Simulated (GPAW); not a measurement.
# C (C2/m) in GPAW: a series of runs

The runs below take C through relaxation of cell and atoms, single point, with PBEsol+D4, r2SCAN, LDA.

Everything below comes from runs of GPAW 26.7.0. Logs are shortened: lines on timing, memory, paths and dates and some standing lists are left out, and cuts for length are marked. The log counts tension as positive stress, the text compression.

## Step 1: Starting point

Symmetry: C2/m, No. 12, monoclinic system. Conventional cell: a = 4.255 Å, b = 2.457 Å, c = 3.765 Å, α = 90.00°, β = 111.49°, γ = 90.00°. C (site symmetry m) is surrounded by 3 C at 1.42 Å.

This is a stacking variant of graphite.

## Step 2: Relaxation of cell and atoms, PBEsol+D4

The input, run.py:

```python
from ase import Atoms
from ase.calculators.mixing import SumCalculator
from ase.filters import FrechetCellFilter
from ase.io import write
from ase.optimize import BFGS
from dftd4.ase import DFTD4
from gpaw import GPAW, PW, setup_paths

setup_paths.insert(0, '.')

atoms = Atoms(['C', 'C'],
              cell=[[2.1273203072, -1.22828244, 0.0],
                    [2.1273203072, 1.22828244, 0.0],
                    [-1.3790696309, 0.0, 3.5028300786]],
              scaled_positions=[[0.16664447, 0.16664447, 0.99990696],
                                [0.83335553, 0.83335553, 0.00009304]],
              pbc=True)

calc = GPAW(mode=PW(800),
            xc='PBEsol',
            kpts={'size': (9, 9, 6), 'gamma': True},
            occupations={'name': 'fermi-dirac', 'width': 0.05},
            nbands=11,
            convergence={'density': 1e-05, 'forces': 0.0001},
            maxiter=150,
            txt='gpaw.txt')
atoms.calc = SumCalculator([calc, DFTD4(method='pbesol')])
opt = BFGS(FrechetCellFilter(atoms), trajectory='relax.traj', logfile='-')
done = opt.run(fmax=0.02, steps=60)
calc.write('gs.gpw')
write('result.traj', atoms)
print('Converged:', done)
print('Cell:', atoms.cell.cellpar().round(4))
print('Volume:', round(atoms.get_volume(), 4))
print(atoms.get_scaled_positions().round(5))
```

Potentials or basis: PAW data sets generated in the run's folder for this functional, pw.

Run with:

```bash
$ gpaw-setup -f PBEsol C
$ OMP_NUM_THREADS=1 python run.py
```

gpaw.txt:

```text
__  _  _
 | _ |_)|_||  |
 |__||  | ||/\| - 26.7.0

Input parameters:
  mode=PW(ecut=800.0),
  convergence={'density': 1e-05, 'forces': 0.0001},
  kpts=MonkhorstPack(size=(9, 9, 6), gamma=True),
  maxiter=150,
  nbands=11,
  occupations=Occupations(name='fermi-dirac', width=0.05),
  xc=XC(name='PBEsol')

Diagonalizing LCAO Hamiltonian
Converting LCAO to pw mode

       C

                 C

Atoms  # Å, Bohr magnetons
|   | symbol |         x |        y |        z |    initial magnetic moments |
|---|--------|-----------|----------|----------|-----------------------------|
| 0 |      C | -0.669929 | 0.000000 | 3.502504 | ( 0.0000,  0.0000,  0.0000) |
| 1 |      C |  3.545500 | 0.000000 | 0.000326 | ( 0.0000,  0.0000,  0.0000) |

Unit cell  # Å
| periodic |         x |         y |        z |  lengths |     angles |
|----------|-----------|-----------|----------|----------|------------|
|      yes |  2.127320 | -1.228282 | 0.000000 | 2.456455 | 108.496630 |
|      yes |  2.127320 |  1.228282 | 0.000000 | 2.456455 | 108.496630 |
|      yes | -1.379070 |  0.000000 | 3.502830 | 3.764525 |  60.002969 |

Number of symmetries: 4
Symmetry operations  # r_c * U_cc + t_c -> r_c
|   | kind |            matrix            |
|---|------|------------------------------|
| 0 |  E   |  1, 0, 0,  0, 1, 0,  0, 0, 1 |
| 1 |  σ   |  0, 1, 0,  1, 0, 0,  0, 0, 1 |
| 2 |  C2  |  0,-1, 0, -1, 0, 0,  0, 0,-1 |
| 3 |  i   | -1, 0, 0,  0,-1, 0,  0, 0,-1 |
[... 156 lines left out ...]
Gap: 0.475 eV
Transition (v -> c):
  (s=0, k=48, n=3, [0.33, -0.33, 0.00]) -> (s=0, k=51, n=4, [0.33, -0.33, 0.50])
Direct/indirect transitions are different
Direct gap: 0.502 eV
Transition at: (s=0, k=48, n=3, [0.33, -0.33, 0.00])

Stress tensor  # eV/Ang^3
|         x |         y |        z |
|-----------|-----------|----------|
| -0.008789 |  0.000000 | 0.000272 |
|  0.000000 | -0.008338 | 0.000000 |
|  0.000272 |  0.000000 | 0.003303 |

Forces  # eV/Ang
|        x |       y |        z |
|----------|---------|----------|
| -0.00305 | 0.00000 | -0.01872 |  # C    0
|  0.00305 | 0.00000 |  0.01872 |  # C    1

Interpolating wave functions to new cell

       C

                 C

Atoms  # Å, Bohr magnetons
|   | symbol |         x |        y |        z |    initial magnetic moments |
|---|--------|-----------|----------|----------|-----------------------------|
| 0 |      C | -0.669985 | 0.000000 | 3.499024 | ( 0.0000,  0.0000,  0.0000) |
| 1 |      C |  3.545279 | 0.000000 | 0.000531 | ( 0.0000,  0.0000,  0.0000) |

Unit cell  # Å
| periodic |         x |         y |         z |  lengths |     angles |
|----------|-----------|-----------|-----------|----------|------------|
|      yes |  2.127162 | -1.228155 | -0.000038 | 2.456253 | 108.512312 |
|      yes |  2.127162 |  1.228155 | -0.000038 | 2.456253 | 108.512312 |
|      yes | -1.379029 |  0.000000 |  3.499630 | 3.761533 |  60.001509 |

Number of symmetries: 4
Symmetry operations  # r_c * U_cc + t_c -> r_c
|   | kind |            matrix            |
|---|------|------------------------------|
| 0 |  E   |  1, 0, 0,  0, 1, 0,  0, 0, 1 |
| 1 |  σ   |  0, 1, 0,  1, 0, 0,  0, 0, 1 |
| 2 |  C2  |  0,-1, 0, -1, 0, 0,  0, 0,-1 |
| 3 |  i   | -1, 0, 0,  0,-1, 0,  0, 0,-1 |
[... 153 lines left out ...]
Gap: 0.479 eV
Transition (v -> c):
  (s=0, k=48, n=3, [0.33, -0.33, 0.00]) -> (s=0, k=51, n=4, [0.33, -0.33, 0.50])
Direct/indirect transitions are different
Direct gap: 0.504 eV
Transition at: (s=0, k=48, n=3, [0.33, -0.33, 0.00])

Stress tensor  # eV/Ang^3
|         x |         y |        z |
|-----------|-----------|----------|
| -0.009448 |  0.000000 | 0.000274 |
|  0.000000 | -0.009046 | 0.000000 |
|  0.000274 |  0.000000 | 0.003231 |

Forces  # eV/Ang
|        x |       y |        z |
|----------|---------|----------|
|  0.00132 | 0.00000 | -0.01001 |  # C    0
| -0.00132 | 0.00000 |  0.01001 |  # C    1

Interpolating wave functions to new cell
[... 337 lines left out ...]
SCF iterations
|iter     | |      energy | eigst |  dens |force |
|---------|-|-------------|-------|-------|------|
|iter:   1| |  -19.313352 | -0.76 |       |      |
|iter:   2| |  -19.308977 | -4.17 | -1.58 |      |
|iter:   3| |  -19.283059 | -2.76 | -1.61 |      |
|iter:   4| |  -19.282620 | -4.32 | -2.43 |      |
|iter:   5| |  -19.282618c| -5.50 | -3.06 |      |
|iter:   6| |  -19.282618c| -7.26 | -4.11 |      |
|iter:   7| |  -19.282618c| -8.18c| -4.50 |      |
|iter:   8| |  -19.282618c| -9.29c| -5.90c|      |
|iter:   9| |  -19.282618c|-10.32c| -6.46c|-5.07c|

Converged in 9 steps
Energy contributions relative to reference atoms: (reference = -2045.923931)

Energy contributions:
  Kinetic:          19.883202
  Coulomb:         -19.950043
  Zero:              0.042856
  External:          0.000000
  Xc:              -19.258623
  Entropy:          -0.000020
  Spinorbit:         0.000000
  ----------------------------
  Free energy:     -19.282628
  Extrapolated:    -19.282618
[... 175 lines left out ...]
SCF iterations
|iter     | |      energy | eigst |  dens |force |
|---------|-|-------------|-------|-------|------|
|iter:   1| |  -19.337436 | -0.49 |       |      |
|iter:   2| |  -19.329159 | -3.88 | -1.43 |      |
|iter:   3| |  -19.279667 | -2.49 | -1.46 |      |
|iter:   4| |  -19.278762 | -4.04 | -2.27 |      |
|iter:   5| |  -19.278752c| -5.26 | -2.91 |      |
|iter:   6| |  -19.278752c| -7.04 | -3.97 |      |
|iter:   7| |  -19.278752c| -7.96c| -4.36 |      |
|iter:   8| |  -19.278752c| -9.09c| -5.77c|      |
|iter:   9| |  -19.278752c|-10.14c| -6.32c|-4.76c|

Converged in 9 steps
Energy contributions relative to reference atoms: (reference = -2045.923931)

Energy contributions:
  Kinetic:          19.667501
  Coulomb:         -19.755773
  Zero:              0.042921
  External:          0.000000
  Xc:              -19.233398
  Entropy:          -0.000007
  Spinorbit:         0.000000
  ----------------------------
  Free energy:     -19.278756
  Extrapolated:    -19.278752
[... 41 lines left out ...]
       C

                 C

Atoms  # Å, Bohr magnetons
|   | symbol |         x |         y |         z |    initial magnetic moments |
|---|--------|-----------|-----------|-----------|-----------------------------|
| 0 |      C | -0.676145 | -0.000000 |  3.216901 | ( 0.0000,  0.0000,  0.0000) |
| 1 |      C |  3.545074 | -0.000000 | -0.002780 | ( 0.0000,  0.0000,  0.0000) |

Unit cell  # Å
| periodic |         x |         y |         z |  lengths |     angles |
|----------|-----------|-----------|-----------|----------|------------|
|      yes |  2.126740 | -1.227316 | -0.003556 | 2.455472 | 110.081252 |
|      yes |  2.126740 |  1.227316 | -0.003556 | 2.455472 | 110.081252 |
|      yes | -1.384552 | -0.000000 |  3.221232 | 3.506183 |  59.977372 |

Number of symmetries: 4
Symmetry operations  # r_c * U_cc + t_c -> r_c
|   | kind |            matrix            |
|---|------|------------------------------|
| 0 |  E   |  1, 0, 0,  0, 1, 0,  0, 0, 1 |
| 1 |  σ   |  0, 1, 0,  1, 0, 0,  0, 0, 1 |
| 2 |  C2  |  0,-1, 0, -1, 0, 0,  0, 0,-1 |
| 3 |  i   | -1, 0, 0,  0,-1, 0,  0, 0,-1 |
[... 176 lines left out ...]
       C

                 C

Atoms  # Å, Bohr magnetons
|   | symbol |         x |         y |         z |    initial magnetic moments |
|---|--------|-----------|-----------|-----------|-----------------------------|
| 0 |      C | -0.675620 | -0.000000 |  3.224414 | ( 0.0000,  0.0000,  0.0000) |
| 1 |      C |  3.544936 | -0.000000 | -0.004179 | ( 0.0000,  0.0000,  0.0000) |

Unit cell  # Å
| periodic |         x |         y |         z |  lengths |     angles |
|----------|-----------|-----------|-----------|----------|------------|
|      yes |  2.127044 | -1.227751 | -0.003563 | 2.455952 | 110.049678 |
|      yes |  2.127044 |  1.227751 | -0.003563 | 2.455952 | 110.049678 |
|      yes | -1.384772 | -0.000000 |  3.227361 | 3.511902 |  59.987848 |

Number of symmetries: 4
Symmetry operations  # r_c * U_cc + t_c -> r_c
|   | kind |            matrix            |
|---|------|------------------------------|
| 0 |  E   |  1, 0, 0,  0, 1, 0,  0, 0, 1 |
| 1 |  σ   |  0, 1, 0,  1, 0, 0,  0, 0, 1 |
| 2 |  C2  |  0,-1, 0, -1, 0, 0,  0, 0,-1 |
| 3 |  i   | -1, 0, 0,  0,-1, 0,  0, 0,-1 |
[... 168 lines left out ...]
Forces  # eV/Ang
|        x |       y |        z |
|----------|---------|----------|
| -0.01862 | 0.00000 |  0.00604 |  # C    0
|  0.01862 | 0.00000 | -0.00604 |  # C    1

# Writing to gs.gpw (mode='')
```

It took 3 min on 1 thread of Arm Neoverse V1, shared host; peak memory 0.25 GiB.

Results:

* Free energy: -19.4932 eV
* Relaxed volume: 8.42 Å³/atom
* Relaxed cell: a = 2.456 Å, b = 2.456 Å, c = 3.512 Å, α = 110.05°, β = 110.05°, γ = 59.99°
* Space group after relaxing (to 0.05 Å): R-3m (No. 166)
* Energy gained by relaxing: 3.7 meV/atom
* Ionic steps: 7
* Pressure after relaxing: -0.2 GPa
* Largest force after relaxing: 0.020 eV/Å
* Band gap on the k mesh: 0.80 eV, indirect (least direct gap 0.82 eV)
* Dispersion energy per atom: -0.106 eV

Forces on the atoms (eV/Å):
```
C   -0.019  0.000  0.006
C    0.019  0.000 -0.006
```

Stress tensor (GPa, compression positive):
```
-0.37  0.00 -0.07
 0.00 -0.12  0.00
-0.07  0.00 -0.01
```

Step by step:
| step | energy change (eV) | largest force (eV/Å) | pressure (GPa) | volume (Å³) |
| --- | --- | --- | --- | --- |
| 1 | 0.0000 | 0.0190 | -0.90 | 18.31 |
| 2 | -0.0002 | 0.0101 | -0.82 | 18.29 |
| 3 | -0.0038 | 0.2197 | 1.38 | 17.51 |
| 4 | -0.0048 | 0.2467 | 1.68 | 17.16 |
| 5 | -0.0060 | 0.1588 | 1.10 | 16.73 |
| 6 | -0.0071 | 0.0714 | 0.07 | 16.80 |
| 7 | -0.0074 | 0.0196 | -0.17 | 16.84 |

Final structure:
```xyz
2
Lattice="2.1270 -1.2278 -0.0036 2.1270 1.2278 -0.0036 -1.3848 0.0000 3.2274" Properties=species:S:1:pos:R:3 pbc="T T T"
C    -0.6756    0.0000    3.2244
C     3.5449    0.0000   -0.0042
```

Caveat: the real-space grid changes only in steps as the cell moves; an odd mesh through Γ misses points on the zone boundary, where band edges often lie.

[end of part 1 of 2]
